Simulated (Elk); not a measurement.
MnRh (P4/mmm): Fourier components of the computed spin density

```xyz
2
Lattice="2.7789 0.0000 0.0000 0.0000 2.7789 0.0000 0.0000 0.0000 3.5600" Properties=species:S:1:pos:R:3 pbc="T T T"
Mn    0.0000    0.0000    0.0000
Rh    1.3895    1.3895    1.7800
```

The geometry is a structure as deposited in COD, held fixed and not relaxed.

Functional, mesh and filling: LDA, 10×10×8 k mesh, Fermi–Dirac smearing of 0.05 eV. Elk is version 11.2.3 with local patches, all-electron APW+lo. Site moments are integrated in spheres about the atoms. Seed fields start moments on Mn1↑.

Site moments (μB): Mn1 2.94, Rh2 0.04. Cell moment 3.09 μB.

F_M is the Fourier component of the spin density over the cell (no orbital part, no thermal factor), F_c that of the electron density; indices refer to the reciprocal vectors of the cell shown.

```json
{"h k l": "0 0 0", "equivalent reflections": "1", "sin θ/λ (1/Å)": "0.000", "size of F_M (μB/cell)": "3.091", "size of F_c (e/cell)": "70.00"}
{"h k l": "0 0 -1", "equivalent reflections": "2", "sin θ/λ (1/Å)": "0.140", "size of F_M (μB/cell)": "2.469", "size of F_c (e/cell)": "18.27"}
{"h k l": "-1 0 0", "equivalent reflections": "4", "sin θ/λ (1/Å)": "0.180", "size of F_M (μB/cell)": "2.145", "size of F_c (e/cell)": "17.39"}
{"h k l": "0 1 -1", "equivalent reflections": "8", "sin θ/λ (1/Å)": "0.228", "size of F_M (μB/cell)": "1.823", "size of F_c (e/cell)": "52.16"}
{"h k l": "1 1 0", "equivalent reflections": "4", "sin θ/λ (1/Å)": "0.254", "size of F_M (μB/cell)": "1.616", "size of F_c (e/cell)": "49.90"}
{"h k l": "0 0 -2", "equivalent reflections": "2", "sin θ/λ (1/Å)": "0.281", "size of F_M (μB/cell)": "1.464", "size of F_c (e/cell)": "47.69"}
{"h k l": "-1 1 -1", "equivalent reflections": "8", "sin θ/λ (1/Å)": "0.291", "size of F_M (μB/cell)": "1.268", "size of F_c (e/cell)": "15.03"}
{"h k l": "0 1 2", "equivalent reflections": "8", "sin θ/λ (1/Å)": "0.334", "size of F_M (μB/cell)": "1.037", "size of F_c (e/cell)": "14.30"}
{"h k l": "2 0 0", "equivalent reflections": "4", "sin θ/λ (1/Å)": "0.360", "size of F_M (μB/cell)": "0.965", "size of F_c (e/cell)": "41.98"}
{"h k l": "-1 1 2", "equivalent reflections": "8", "sin θ/λ (1/Å)": "0.379", "size of F_M (μB/cell)": "0.776", "size of F_c (e/cell)": "40.78"}
{"h k l": "0 2 1", "equivalent reflections": "8", "sin θ/λ (1/Å)": "0.386", "size of F_M (μB/cell)": "0.770", "size of F_c (e/cell)": "13.58"}
{"h k l": "-1 -2 0", "equivalent reflections": "8", "sin θ/λ (1/Å)": "0.402", "size of F_M (μB/cell)": "0.705", "size of F_c (e/cell)": "13.42"}
{"h k l": "0 0 3", "equivalent reflections": "2", "sin θ/λ (1/Å)": "0.421", "size of F_M (μB/cell)": "?", "size of F_c (e/cell)": "13.18"}
{"h k l": "-1 -2 -1", "equivalent reflections": "16", "sin θ/λ (1/Å)": "0.426", "size of F_M (μB/cell)": "0.615", "size of F_c (e/cell)": "37.93"}
{"h k l": "0 2 -2", "equivalent reflections": "8", "sin θ/λ (1/Å)": "0.457", "size of F_M (μB/cell)": "0.477", "size of F_c (e/cell)": "36.26"}
{"h k l": "0 1 -3", "equivalent reflections": "8", "sin θ/λ (1/Å)": "0.458", "size of F_M (μB/cell)": "0.538", "size of F_c (e/cell)": "36.17"}
{"h k l": "1 2 -2", "equivalent reflections": "16", "sin θ/λ (1/Å)": "0.491", "size of F_M (μB/cell)": "0.395", "size of F_c (e/cell)": "12.48"}
{"h k l": "-1 1 -3", "equivalent reflections": "8", "sin θ/λ (1/Å)": "0.492", "size of F_M (μB/cell)": "0.419", "size of F_c (e/cell)": "12.46"}
{"h k l": "-2 -2 0", "equivalent reflections": "4", "sin θ/λ (1/Å)": "0.509", "size of F_M (μB/cell)": "0.378", "size of F_c (e/cell)": "33.76"}
{"h k l": "-2 2 -1", "equivalent reflections": "8", "sin θ/λ (1/Å)": "0.528", "size of F_M (μB/cell)": "0.310", "size of F_c (e/cell)": "12.20"}
{"h k l": "0 3 0", "equivalent reflections": "4", "sin θ/λ (1/Å)": "0.540", "size of F_M (μB/cell)": "0.298", "size of F_c (e/cell)": "?"}
{"h k l": "2 0 -3", "equivalent reflections": "8", "sin θ/λ (1/Å)": "0.554", "size of F_M (μB/cell)": "?", "size of F_c (e/cell)": "11.92"}
{"h k l": "-3 0 -1", "equivalent reflections": "8", "sin θ/λ (1/Å)": "0.558", "size of F_M (μB/cell)": "0.293", "size of F_c (e/cell)": "31.62"}
{"h k l": "0 0 4", "equivalent reflections": "2", "sin θ/λ (1/Å)": "0.562", "size of F_M (μB/cell)": "0.363", "size of F_c (e/cell)": "31.53"}
{"h k l": "-3 1 0", "equivalent reflections": "8", "sin θ/λ (1/Å)": "0.569", "size of F_M (μB/cell)": "0.282", "size of F_c (e/cell)": "31.22"}
{"h k l": "-2 -2 2", "equivalent reflections": "8", "sin θ/λ (1/Å)": "0.581", "size of F_M (μB/cell)": "0.154", "size of F_c (e/cell)": "30.79"}
```

Q: What belongs in the row "0 3 0", column "size of F_c (e/cell)"?

A: 12.00.

Q: What belongs in the row "2 0 -3", column "size of F_M (μB/cell)"?

A: 0.257.

Q: Give the missing entry: row "0 0 3", column "size of F_M (μB/cell)".

A: 0.689.

Q: One atom carries nearly all of the moment. What form factor |F_M|/|F_M(000)| does (0 0 -1) give?

A: 0.80 at sin θ/λ = 0.140 1/Å.

Elk makes no search for lower states. None of this fixes the real material's magnetic order: only patterns that fit the cell were computed, at zero temperature, with a functional that can overstate moments.

Time and hardware: the Elk run behind this (2 atoms in its input) took 86 s of wall time on 2 threads of Arm Neoverse V2. Launch command: `OMP_NUM_THREADS=2 elk`. The host was shared, so the time is rough.
